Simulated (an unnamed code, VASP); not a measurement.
## Two plane-wave programs on ZrS

```
Zr S
1.0
     0.00000    2.61426    2.61426
     2.61426    0.00000    2.61426
     2.61426    2.61426    0.00000
Zr S
1 1
Cartesian
  0.0000 0.0000 0.0000
  2.6143 2.6143 2.6143
```

Alike in both runs: task relaxation of cell and atoms; functional PBE; dispersion D3(BJ); k mesh 14 × 14 × 14; occupations gaussian, width 0.1 eV; no spin polarisation.

```csv
,VASP,unnamed code
version,VASP 6.6.1,unnamed code
potentials or method,"VASP PAW PBE potentials, release 64 (Zr_sv, S)","scalar-relativistic, plane waves, PAW"
plane-wave cutoff (eV),600,420
valence electrons in the cell,18,18
```

The unnamed code gave:

| Property | Result |
| --- | --- |
| gap on the k mesh at the Fermi level, each at its own relaxed structure (eV) | none |
| relaxed volume (Å³/atom) | 17.25 |
| relaxed cell length with the largest relative difference (Å) | 3.654 |
| energy change over the relaxation (meV/atom) | -9 |

Q: Estimate VASP's values.

A: gap on the k mesh at the Fermi level, each at its own relaxed structure (eV): none; relaxed volume (Å³/atom): 17.26; relaxed cell length with the largest relative difference (Å): 3.655; energy change over the relaxation (meV/atom): -9.

A gap of «none» marks a metal or a gap that the smearing closes.

Caveats: the bands computed are all filled at some k points, so no gap is given.

Time and hardware:

- unnamed code: 18 s of wall time on 1 thread of an Arm Neoverse V1, started by `dft run input.yaml --threads 1 --pin off --max-ram 2560MiB --backend cpu --events-out ev --progress --plain --runs-dir out`.

Each time is that of a single run on a shared host, so it is rough. The unnamed code's time covers its whole relaxation, of 5 steps. The unnamed code was a development build.
